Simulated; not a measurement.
A plane-wave DFT run (scalar-relativistic PAW potentials unless the input names others): input and command.

```yaml
crystal:
  lattice:
    - [0.0, 2.98353, 2.98353]
    - [2.98353, 0.0, 2.98353]
    - [2.98353, 2.98353, 0.0]
  atoms:
    - { symbol: Al, position: [0.25, 0.25, 0.25] }
    - { symbol: Al, position: [0.75, 0.75, 0.75] }
    - { symbol: Au, position: [0.0, 0.0, 0.0] }
basis:
  ecutwfc: 420
kpoints:
  mp_grid: { grid: [12, 12, 12] }
hamiltonian:
  xc: pbe
scf:
  max_iter: 80
output:
  forces: true
  eigenvalues: true
  stress: true
```

```bash
dft run input.yaml --threads 1 --pin off --max-ram 1331MiB --backend cpu --events-out ev --progress --plain --runs-dir out
```

Problem. What will the program do with this input?

Solution. The program refuses it, because of no occupation method (scf.occupations: {"method": "gaussian", "width": 0.1} → not typed). With the sound run's settings it is accepted.

Abridged log:
```
Error: YAML parse error: `scf.occupations.method` is required: fixed only where the cell keeps a band gap throughout the run, explicit beside scf.occupations.values (under evaluate: without them), else a smearing such as fermi_dirac (scf.occupations.width is optional; its entry in the input reference gives the default)
```